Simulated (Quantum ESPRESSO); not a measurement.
# PbSe (Fm-3m): a volume series of phonon spectra, part 2 of 7

Which modes of PbSe drive its thermal expansion?

Measurements to reproduce:
- heat capacity C_P per formula unit 50 J/mol/K near room temperature (given in “The role of ionized impurity scattering on the thermoelectric performances of rock salt AgPbmSnSe2+m”, 2016, arxiv:1604.03822)

Quantum ESPRESSO 7.5; DFT LDA, scalar-relativistic, plane waves, GBRV ultrasoft pseudopotentials.

So far. Step 2 (Probe on a coarse mesh): The start is under -2.3 GPa at this level and looks like an insulator or semiconductor on this mesh.

### Step 3. Finding the static equilibrium

Phonons are second derivatives about a minimum, so cell and atoms are relaxed first, inside the symmetry of the start.

relax.in reads:

```
&control
   calculation = 'vc-relax'
   prefix = 'x'
   outdir = './tmp'
   pseudo_dir = './pseudo'
   tprnfor = .true.
   tstress = .true.
   forc_conv_thr = 2.0d-05
   etot_conv_thr = 1.0d-07
   nstep = 40
/
&system
   ibrav = 0
   nat = 2
   ntyp = 2
   ecutwfc = 40.0
   ecutrho = 240.0
   occupations = 'smearing'
   smearing = 'gaussian'
   degauss = 0.002
/
&electrons
   conv_thr = 1.0d-11
   mixing_beta = 0.7
   electron_maxstep = 100
/
&ions
/
&cell
   press_conv_thr = 0.1
/
ATOMIC_SPECIES
 Pb    207.2000  Pb.upf
 Se     78.9710  Se.upf
CELL_PARAMETERS angstrom
     0.000000000    3.060650000    3.060650000
     3.060650000    0.000000000    3.060650000
     3.060650000    3.060650000    0.000000000
ATOMIC_POSITIONS crystal
 Pb     0.000000000   0.000000000   0.000000000
 Se     0.500000000   0.500000000   0.500000000
K_POINTS automatic
 6 6 6 0 0 0
```

On the command line:

```
> OMP_NUM_THREADS=1 mpirun -n 4 pw.x -nk 4 -in relax.in > relax.out
```

The program printed:

```text
[banner, memory and clock lines left out]
Program PWSCF v.7.5

     Message from routine setup:
     using ibrav=0 with symmetry is DISCOURAGED, use correct ibrav instead

     G-vector sticks info

     bravais-lattice index     =            0
     lattice parameter (alat)  =       8.1795  a.u.
     unit-cell volume          =     386.9614 (a.u.)^3
     number of atoms/cell      =            2
     number of atomic types    =            2
     number of electrons       =        20.00
     number of Kohn-Sham states=           14
     kinetic-energy cutoff     =      40.0000  Ry
     charge density cutoff     =     240.0000  Ry
     scf convergence threshold =      1.0E-11
     mixing beta               =       0.7000
     number of iterations used =            8  plain     mixing
     energy convergence thresh.=      1.0E-07
     force convergence thresh. =      2.0E-05
     press convergence thresh. =      1.0E-01
     Exchange-correlation= SLA  PZ   NOGX NOGC
                           (   1   1   0   0   0   0   0)
     nstep                     =           40

     celldm(1)=   8.179515  celldm(2)=   0.000000  celldm(3)=   0.000000
     celldm(4)=   0.000000  celldm(5)=   0.000000  celldm(6)=   0.000000

     crystal axes: (cart. coord. in units of alat)
               a(1) = (   0.000000   0.707107   0.707107 )
               a(2) = (   0.707107   0.000000   0.707107 )
               a(3) = (   0.707107   0.707107   0.000000 )

     reciprocal axes: (cart. coord. in units 2 pi/alat)
               b(1) = ( -0.707107  0.707107  0.707107 )
               b(2) = (  0.707107 -0.707107  0.707107 )
               b(3) = (  0.707107  0.707107 -0.707107 )

     PseudoPot. # 1 for Pb read from file:
     ./pseudo/Pb.upf
     Pseudo is Ultrasoft + core correction, Zval = 14.0
     Using radial grid of  899 points,  6 beta functions with:
                l(1) =   0
                l(2) =   0
                l(3) =   1
                l(4) =   1
                l(5) =   2
                l(6) =   2
     Q(r) pseudized with  6 coefficients,  rinner =    1.000   1.000   1.000
                                                       1.000   1.000

     PseudoPot. # 2 for Se read from file:
     ./pseudo/Se.upf
     Pseudo is Ultrasoft + core correction, Zval =  6.0
     Using radial grid of  877 points,  6 beta functions with:
                l(1) =   0
                l(2) =   0
                l(3) =   1
                l(4) =   1
                l(5) =   2
                l(6) =   2
     Q(r) pseudized with  8 coefficients,  rinner =    1.300   1.300   1.300
                                                       1.300   1.300

     atomic species   valence    mass     pseudopotential
     Pb               14.00   207.20000     Pb( 1.00)
     Se                6.00    78.97100     Se( 1.00)

     48 Sym. Ops., with inversion, found

   Cartesian axes

     site n.     atom                  positions (alat units)
         1        Pb     tau(   1) = (   0.0000000   0.0000000   0.0000000  )
         2        Se     tau(   2) = (   0.7071068   0.7071068   0.7071068  )

     number of k points=    16  Gaussian smearing, width (Ry)=  0.0020
                       cart. coord. in units 2pi/alat
        k(    1) = (   0.0000000   0.0000000   0.0000000), wk =   0.0092593
        k(    2) = (   0.1178511   0.1178511  -0.1178511), wk =   0.0740741
        k(    3) = (   0.2357023   0.2357023  -0.2357023), wk =   0.0740741
        k(    4) = (  -0.3535534  -0.3535534   0.3535534), wk =   0.0370370
        k(    5) = (   0.2357023   0.0000000  -0.0000000), wk =   0.0555556
        k(    6) = (   0.3535534   0.1178511  -0.1178511), wk =   0.2222222
        k(    7) = (  -0.2357023  -0.4714045   0.4714045), wk =   0.2222222
        k(    8) = (  -0.1178511  -0.3535534   0.3535534), wk =   0.2222222
        k(    9) = (   0.0000000  -0.2357023   0.2357023), wk =   0.1111111
        k(   10) = (   0.4714045   0.0000000  -0.0000000), wk =   0.0555556
        k(   11) = (  -0.1178511  -0.5892557   0.5892557), wk =   0.2222222
        k(   12) = (  -0.0000000  -0.4714045   0.4714045), wk =   0.1111111
        k(   13) = (  -0.7071068   0.0000000   0.0000000), wk =   0.0277778
        k(   14) = (  -0.2357023  -0.4714045   0.7071068), wk =   0.2222222
        k(   15) = (  -0.1178511  -0.3535534   0.5892557), wk =   0.2222222
        k(   16) = (  -0.7071068   0.2357023   0.0000000), wk =   0.1111111

     Dense  grid:    24309 G-vectors     FFT dimensions: (  45,  45,  45)

     Smooth grid:    13323 G-vectors     FFT dimensions: (  36,  36,  36)

     Check: negative core charge=   -0.000003

     Initial potential from superposition of free atoms

     starting charge      19.9981, renormalised to      20.0000

     negative rho (up, down):  1.556E-02 0.000E+00
     Starting wfcs are   13 randomized atomic wfcs +    1 random wfcs

     per-process dynamical memory:    42.1 Mb

     Self-consistent Calculation

     iteration #  1     ecut=    40.00 Ry     beta= 0.70
     Davidson diagonalization with overlap
     ethr =  1.00E-02,  avg # of iterations =  3.5

     Threshold (ethr) on eigenvalues was too large:
     Diagonalizing with lowered threshold

     Davidson diagonalization with overlap
     ethr =  3.49E-04,  avg # of iterations =  1.4

     negative rho (up, down):  1.471E-02 0.000E+00

     total energy              =    -207.26489128 Ry
     estimated scf accuracy    <       0.06875951 Ry

     iteration #  2     ecut=    40.00 Ry     beta= 0.70
     Davidson diagonalization with overlap
     ethr =  3.44E-04,  avg # of iterations =  2.0

     negative rho (up, down):  1.512E-02 0.000E+00

     total energy              =    -207.28121422 Ry
     estimated scf accuracy    <       0.05556827 Ry

     iteration #  3     ecut=    40.00 Ry     beta= 0.70
     Davidson diagonalization with overlap
     ethr =  2.78E-04,  avg # of iterations =  2.0

     negative rho (up, down):  1.505E-02 0.000E+00

     total energy              =    -207.29366279 Ry
     estimated scf accuracy    <       0.00044467 Ry

     iteration #  4     ecut=    40.00 Ry     beta= 0.70
     Davidson diagonalization with overlap
     ethr =  2.22E-06,  avg # of iterations =  4.1

     negative rho (up, down):  1.509E-02 0.000E+00

     total energy              =    -207.29375111 Ry
     estimated scf accuracy    <       0.00000369 Ry

     iteration #  5     ecut=    40.00 Ry     beta= 0.70
     Davidson diagonalization with overlap
     ethr =  1.85E-08,  avg # of iterations = 11.7

     negative rho (up, down):  1.511E-02 0.000E+00

[...]
1.300   1.300

     atomic species   valence    mass     pseudopotential
     Pb               14.00   207.20000     Pb( 1.00)
     Se                6.00    78.97100     Se( 1.00)

     48 Sym. Ops., with inversion, found

   Cartesian axes

     site n.     atom                  positions (alat units)
         1        Pb     tau(   1) = (   0.0000000   0.0000000   0.0000000  )
         2        Se     tau(   2) = (   0.6967973   0.6967973   0.6967973  )

     number of k points=    16  Gaussian smearing, width (Ry)=  0.0020
                       cart. coord. in units 2pi/alat
[...]
k(    9) = (   0.0000000  -0.2391896   0.2391896), wk =   0.1111111
        k(   10) = (   0.4783792  -0.0000000   0.0000000), wk =   0.0555556
        k(   11) = (  -0.1195948  -0.5979740   0.5979740), wk =   0.2222222
        k(   12) = (  -0.0000000  -0.4783792   0.4783792), wk =   0.1111111
        k(   13) = (  -0.7175688   0.0000000   0.0000000), wk =   0.0277778
        k(   14) = (  -0.2391896  -0.4783792   0.7175688), wk =   0.2222222
        k(   15) = (  -0.1195948  -0.3587844   0.5979740), wk =   0.2222222
        k(   16) = (  -0.7175688   0.2391896   0.0000000), wk =   0.1111111

     Dense  grid:    23289 G-vectors     FFT dimensions: (  40,  40,  40)

     Smooth grid:    12627 G-vectors     FFT dimensions: (  36,  36,  36)

     Check: negative core charge=   -0.000003

     Initial potential from superposition of free atoms

     starting charge      19.9981, renormalised to      20.0000

[...]
Starting wfcs are   13 randomized atomic wfcs +    1 random wfcs

     per-process dynamical memory:    41.9 Mb

     Self-consistent Calculation

[...]
c_bands:  1 eigenvalues not converged
     c_bands:  1 eigenvalues not converged
     c_bands:  1 eigenvalues not converged
[...]
total energy              =    -207.28549261 Ry
[...]
iteration #  3     ecut=    40.00 Ry     beta= 0.70
     Davidson diagonalization with overlap
     ethr =  2.16E-04,  avg # of iterations =  2.0

[...]
total energy              =    -207.29499875 Ry
     estimated scf accuracy    <       0.00035971 Ry

     iteration #  4     ecut=    40.00 Ry     beta= 0.70
     Davidson diagonalization with overlap
     ethr =  1.80E-06,  avg # of iterations =  2.3

[...]
total energy              =    -207.29504735 Ry
     estimated scf accuracy    <       0.00000252 Ry

     iteration #  5     ecut=    40.00 Ry     beta= 0.70
     Davidson diagonalization with overlap
     c_bands:  1 eigenvalues not converged
     ethr =  1.26E-08,  avg # of iterations = 10.6

     negative rho (up, down):  1.644E-02 0.000E+00

     total energy              =    -207.29505288 Ry
     estimated scf accuracy    <       0.00000009 Ry

     iteration #  6     ecut=    40.00 Ry     beta= 0.70
     Davidson diagonalization with overlap
     ethr =  4.47E-10,  avg # of iterations =  7.3

     negative rho (up, down):  1.644E-02 0.000E+00

     total energy              =    -207.29505294 Ry
     estimated scf accuracy    <          8.2E-09 Ry

     iteration #  7     ecut=    40.00 Ry     beta= 0.70
     Davidson diagonalization with overlap
     ethr =  4.08E-11,  avg # of iterations =  5.2

     negative rho (up, down):  1.644E-02 0.000E+00

     total energy              =    -207.29505294 Ry
     estimated scf accuracy    <          6.5E-10 Ry

     iteration #  8     ecut=    40.00 Ry     beta= 0.70
     Davidson diagonalization with overlap
     ethr =  3.25E-12,  avg # of iterations =  5.2

     negative rho (up, down):  1.644E-02 0.000E+00

     total energy              =    -207.29505294 Ry
     estimated scf accuracy    <          9.8E-12 Ry

     iteration #  9     ecut=    40.00 Ry     beta= 0.70
     Davidson diagonalization with overlap
     ethr =  1.00E-13,  avg # of iterations =  5.2

     negative rho (up, down):  1.644E-02 0.000E+00

     total energy              =    -207.29505294 Ry
     estimated scf accuracy    <          4.1E-12 Ry

     iteration # 10     ecut=    40.00 Ry     beta= 0.70
     Davidson diagonalization with overlap
     ethr =  1.00E-13,  avg # of iterations =  1.0

     negative rho (up, down):  1.644E-02 0.000E+00

     End of self-consistent calculation

          k = 0.0000 0.0000 0.0000 (  1591 PWs)   bands (ev):

[...]
k = 0.1196 0.1196-0.1196 (  1570 PWs)   bands (ev):

[...]
k = 0.2392 0.2392-0.2392 (  1591 PWs)   bands (ev):

[...]
k =-0.3588-0.3588 0.3588 (  1568 PWs)   bands (ev):

[...]
k = 0.2392-0.0000 0.0000 (  1559 PWs)   bands (ev):

[...]
k = 0.3588 0.1196-0.1196 (  1592 PWs)   bands (ev):

[...]
k =-0.2392-0.4784 0.4784 (  1577 PWs)   bands (ev):

[...]
k =-0.1196-0.3588 0.3588 (  1578 PWs)   bands (ev):

[...]
k = 0.0000-0.2392 0.2392 (  1574 PWs)   bands (ev):

    -8.2924  -8.2908  -8.2680  -8.2561  -8.2468  -4.9102   0.7118   5.5902
[...]
k = 0.4784-0.0000 0.0000 (  1580 PWs)   bands (ev):

    -8.3862  -8.2879  -8.2566  -8.2303  -8.2303  -4.3797   0.7659   5.1016
[...]
k =-0.1196-0.5980 0.5980 (  1596 PWs)   bands (ev):

    -8.4073  -8.2830  -8.2625  -8.2266  -8.2215  -3.9830   0.4267   3.8872
[...]
k =-0.0000-0.4784 0.4784 (  1578 PWs)   bands (ev):

    -8.3734  -8.2794  -8.2627  -8.2409  -8.2286  -3.9567  -0.0356   3.9037
     5.9447   6.4653  11.1715  11.7438  13.6079  15.2785

          k =-0.7176 0.0000 0.0000 (  1588 PWs)   bands (ev):

    -8.4430  -8.2936  -8.2508  -8.2159  -8.2159  -3.8585   0.9459   3.1538
     5.0187   5.0187  11.9885  14.2076  14.2076  14.6662

          k =-0.2392-0.4784 0.7176 (  1587 PWs)   bands (ev):

    -8.3603  -8.2776  -8.2717  -8.2377  -8.2309  -4.2391   0.1801   4.7873
     5.3178   7.0843  10.6443  12.2568  12.7755  14.9203

          k =-0.1196-0.3588 0.5980 (  1584 PWs)   bands (ev):

    -8.3725  -8.2822  -8.2562  -8.2515  -8.2229  -3.9563  -0.0447   4.4398
     4.6738   7.6433  10.0044  12.7978  13.1985  15.8407

          k =-0.7176 0.2392 0.0000 (  1586 PWs)   bands (ev):

    -8.4093  -8.2752  -8.2675  -8.2363  -8.2159  -3.8378   0.3854   3.5324
     4.4390   6.7501  11.4263  12.7720  14.0458  15.1242

     the Fermi energy is     8.5689 ev

!    total energy              =    -207.29505294 Ry
     estimated scf accuracy    <          4.3E-14 Ry
     smearing contrib. (-TS)   =      -0.00002572 Ry
     internal energy E=F+TS    =    -207.29502723 Ry

     The total energy is F=E-TS. E is the sum of the following terms:
     one-electron contribution =     -37.36831605 Ry
     hartree contribution      =      31.88578411 Ry
     xc contribution           =     -92.43701462 Ry
     ewald contribution        =    -109.37548068 Ry

     convergence has been achieved in  10 iterations

     negative rho (up, down):  1.644E-02 0.000E+00

     Forces acting on atoms (cartesian axes, Ry/au):

     atom    1 type  1   force =     0.00000000    0.00000000   -0.00000000
     atom    2 type  2   force =     0.00000000    0.00000000   -0.00000000

     Total force =     0.000000     Total SCF correction =     0.000000

     Computing stress (Cartesian axis) and pressure

     negative rho (up, down):  1.644E-02 0.000E+00
          total   stress  (Ry/bohr**3)                   (kbar)     P=        0.10
   0.00000066   0.00000000   0.00000000            0.10        0.00        0.00
   0.00000000   0.00000066  -0.00000000            0.00        0.10       -0.00
   0.00000000   0.00000000   0.00000066            0.00        0.00        0.10

     XML data file, charge density, pseudopotentials, collected wavefunctions
```

Elapsed: 15 s, on 4 MPI ranks of Arm Neoverse V2, shared host.

The steps of the relaxation:

```
step  energy less that of the first step (eV)  largest force (eV/Å)  volume (Å³)
   1                                   0.0000                0.0000        57.34
   2                                  -0.0083                0.0000        56.67
   3                                  -0.0161                0.0000        55.68
   4                                  -0.0179                0.0000        54.88
   5                                  -0.0179                0.0000        54.87
   6                                  -0.0172                0.0000        54.87
```

```
conventional cell, symmetrised  before  after  change
                         a (Å)   6.121  6.032  -1.5 %
                         b (Å)   6.121  6.032  -1.5 %
                         c (Å)   6.121  6.032  -1.5 %
              volume (Å³/atom)   28.67  27.44  -4.3 %
```

Final coordinates:

```cif
data_structure
_symmetry_space_group_name_H-M 'P 1'
_symmetry_Int_Tables_number 1
_cell_length_a 4.2653
_cell_length_b 4.2653
_cell_length_c 4.2653
_cell_angle_alpha 60.000
_cell_angle_beta 60.000
_cell_angle_gamma 60.000
_cell_volume 54.87
loop_
_atom_site_label
_atom_site_type_symbol
_atom_site_fract_x
_atom_site_fract_y
_atom_site_fract_z
_atom_site_occupancy
Pb1 Pb 0.00000 0.00000 0.00000 1
Se2 Se 0.50000 0.50000 0.50000 1
```

This step gave:

```
volume per atom   : 27.44 Å³
pressure          : 0.01 GPa
gap on the k-mesh : 0.03800 eV
```

After the last step pw.x solved the final cell once more on a basis chosen for it, which moves the energy without moving the atoms.

[end of part 2 of 7]

[Logs are printed without paths, hosts, clocks, repeated set-up lines and the standing remarks that a program may print on its own settings, such as how far it seeks lower states.]

[Hosts, paths, dates, database ids (printed as entryN), source tags and the programs' standing remarks are cut or masked in the printed files.]

[A step with changed settings may run another functional than the one named; its input shows which.]

[Of the runs on displaced cells, only some may be shown.]
